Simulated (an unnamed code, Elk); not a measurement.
## Lu: Fourier components of the all-electron density

```
CELL_PARAMETERS angstrom
3.50990 0.00000 0.00000
-1.75495 3.03966 0.00000
0.00000 0.00000 5.56660
ATOMIC_POSITIONS crystal
Lu 0.33333 0.66667 0.25000
Lu 0.66667 0.33333 0.75000
```

Atoms are numbered in the order listed.

The cell is COD entry 1538083, as deposited and not checked against the literature; nothing was relaxed.

Spin–orbit coupling is left out, though it moves levels of the heavy atoms by tenths of an eV or more.

Computed with DFT, PBE, all-electron APW+lo, Dirac cores, scalar-relativistic bands in Elk 11.2.3 with local patches.

Numerical set-up: a Γ-centred 11×11×6 k mesh, Fermi–Dirac smearing of 0.0544 eV, R·Kmax = 8 on the mean sphere radius, lmax = 10, no spin polarisation; the unnamed code's LAPW agrees with Elk's plain run of this crystal in finding no gap (where the two part, Elk's levels and gaps are left out).

|F| is in electrons for the cell listed above (2 atoms), for atoms at rest (no thermal factor, no anomalous dispersion); h k l refer to that cell's reciprocal vectors, one member of each set of equal d and |F|.

```
  h k l  count   d (Å)  sin θ/λ (1/Å)  F modulus (e)
  0 0 1      2  5.5666          0.090           0.00
 1 -1 0      6  3.0397          0.164              ?
  0 0 2      2  2.7833          0.180         122.57
 1 0 -1     12  2.6678          0.187              ?
  0 1 2     12  2.0527          0.244          57.07
  0 0 3      2  1.8555          0.269           0.00
 2 -1 0      6  1.7549          0.285         108.46
 2 -1 1     12  1.6737          0.299           0.00
1 -1 -3     12  1.5838          0.316          90.30
  0 2 0      6  1.5198          0.329          51.27
2 -1 -2     12  1.4845          0.337         101.49
 0 2 -1     12  1.4662          0.341          87.41
  0 0 4      2  1.3916          0.359          98.60
 0 2 -2     12  1.3339          0.375          48.32
 1 -2 3     12  1.2750          0.392           0.00
 1 -1 4     12  1.2653          0.395              ?
  2 0 3     12  1.1758          0.425          78.48
 3 -1 0     12  1.1489          0.435          44.74
 2 -3 1     24  1.1252          0.444          76.62
  0 0 5      2  1.1133          0.449           0.00
```

(1) Fill in the row 1 -1 0.

(2) Fill in the row 1 0 -1.

(3) Fill in the row 1 -1 4.

(4) What is F(000)?

Answers

(1) |F| = 62.37 e.

(2) |F| = 105.25 e.

(3) |F| = 47.09 e.

(4) The number of electrons in the cell, 142.

Wall time of the runs with 2 atoms in the input: unnamed code, 50 s on one thread (processor not recorded). Some hosts were shared, so the times are rough. The unnamed code was a development build.
